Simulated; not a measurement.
## Symmetry broken, then relaxed in RbCaH3

All numbers below come from DFT PBE, scalar-relativistic, plane waves, PAW. Settings: plane waves to 420 eV, k-mesh 6×6×6 (Γ-centred), Gaussian smearing 0.05 eV. No spin polarisation. Energies are free energies at this smearing, counted from the undisturbed cell; pressure is positive in compression.

Reference structure (relaxed at this level; it needn't be the usual structure):

```yaml
crystal:
  lattice:
    - [4.54028, 0.00000, 0.00000]
    - [0.00000, 4.54028, 0.00000]
    - [0.00000, 0.00000, 4.54028]
  atoms:
    - { symbol: Rb, position: [0.00000, 0.00000, 0.00000] }
    - { symbol: Ca, position: [0.50000, 0.50000, 0.50000] }
    - { symbol: H, position: [0.00000, 0.50000, 0.50000] }
    - { symbol: H, position: [0.50000, 0.00000, 0.50000] }
    - { symbol: H, position: [0.50000, 0.50000, 0.00000] }
```

The atoms are displaced (Å, in the unstrained cell):

```csv
atom,ux,uy,uz
Rb1,-0.195,-0.026,-0.328
Ca2,0.093,-0.177,-0.072
H3,-0.111,-0.104,-0.009
H4,0.099,0.089,0.309
H5,0.113,0.218,0.100
```

The atoms are then relaxed in that fixed cell.

**Question.** Does the relaxation return to the undisturbed structure?

**Answer.** Yes (up to a choice of domain or origin): same space group and volume, and an energy 0.0 meV/atom from it. The disturbance itself cost 87.6 meV/atom. The final space group reads Pm-3m (tolerance 0.05 Å) and the volume changes by 0.00 %.

Final structure:

```
Rb Ca H
1.0
     4.54028    0.00000    0.00000
     0.00000    4.54028    0.00000
     0.00000    0.00000    4.54028
Rb Ca H
1 1 3
Direct
  0.99993 0.99998 0.99989
  0.50001 0.50004 0.50011
  0.99999 0.49990 0.49984
  0.50007 0.00004 0.50005
  0.50000 0.50005 0.00010
```

The relaxation, step by step (energy from the first step):

```tsv
step	ΔE (meV/atom)	largest force component (eV/Å)	pressure (GPa)
1	0.0	1.171	n/a
2	-70.0	0.281	n/a
3	-86.4	0.053	n/a
4	-87.6	0.006	n/a
5	-87.6	0.006	n/a
6	-87.6	0.002	n/a
```

Frames along the relaxation (Å, eV/Å):

```xyz
5
Lattice="4.540 0.000 0.000 0.000 4.540 0.000 0.000 0.000 4.540" Properties=species:S:1:pos:R:3:forces:R:3 pbc="T T T" step=1
Rb   -0.195   -0.026   -0.328    0.479   -0.115    0.457
Ca    2.364    2.094    2.199   -0.999    1.171    0.368
H    -0.111    2.166    2.261    0.828    0.003   -0.013
H     2.369    0.089    2.579   -0.233   -0.871   -0.250
H     2.383    2.488    0.100   -0.075   -0.188   -0.562
5
Lattice="4.540 0.000 0.000 0.000 4.540 0.000 0.000 0.000 4.540" Properties=species:S:1:pos:R:3:forces:R:3 pbc="T T T" step=2
Rb   -0.109   -0.055   -0.243    0.158    0.043    0.281
Ca    2.245    2.247    2.243    0.025    0.092    0.109
H    -0.025    2.168    2.265    0.042    0.042   -0.021
H     2.335   -0.001    2.525   -0.130   -0.042   -0.227
H     2.364    2.451    0.021   -0.096   -0.136   -0.142
5
Lattice="4.540 0.000 0.000 0.000 4.540 0.000 0.000 0.000 4.540" Properties=species:S:1:pos:R:3:forces:R:3 pbc="T T T" step=3
Rb   -0.040   -0.012   -0.061    0.034    0.010    0.053
Ca    2.263    2.268    2.261    0.008    0.011    0.025
H    -0.005    2.239    2.267    0.004    0.016   -0.007
H     2.301    0.001    2.344   -0.027   -0.010   -0.051
H     2.291    2.315   -0.001   -0.019   -0.027   -0.019
5
Lattice="4.540 0.000 0.000 0.000 4.540 0.000 0.000 0.000 4.540" Properties=species:S:1:pos:R:3:forces:R:3 pbc="T T T" step=4
Rb   -0.005   -0.001   -0.006    0.004    0.001    0.005
Ca    2.269    2.270    2.269    0.001    0.000    0.001
H     0.000    2.265    2.268    0.000    0.003    0.000
H     2.274    0.000    2.280   -0.003    0.000   -0.006
H     2.272    2.277    0.000   -0.002   -0.004    0.000
5
Lattice="4.540 0.000 0.000 0.000 4.540 0.000 0.000 0.000 4.540" Properties=species:S:1:pos:R:3:forces:R:3 pbc="T T T" step=5
Rb   -0.005   -0.001   -0.006    0.004    0.001    0.005
Ca    2.269    2.270    2.269    0.001    0.000    0.001
H     0.000    2.265    2.268    0.000    0.003    0.000
H     2.274    0.000    2.280   -0.003    0.000   -0.006
H     2.272    2.277    0.000   -0.002   -0.004    0.000
5
Lattice="4.540 0.000 0.000 0.000 4.540 0.000 0.000 0.000 4.540" Properties=species:S:1:pos:R:3:forces:R:3 pbc="T T T" step=6
Rb    0.000    0.000    0.000    0.000    0.000    0.001
Ca    2.270    2.270    2.271    0.000   -0.001   -0.002
H     0.000    2.270    2.269    0.000    0.000    0.001
H     2.270    0.000    2.270    0.000    0.000    0.000
H     2.270    2.270    0.000    0.000    0.000   -0.001
```

Cost: 3 runs of about 3.3 core-minutes in all, on Intel Xeon Processor @ 2.50GHz (Skylake/Cascade Lake) (shared hosts).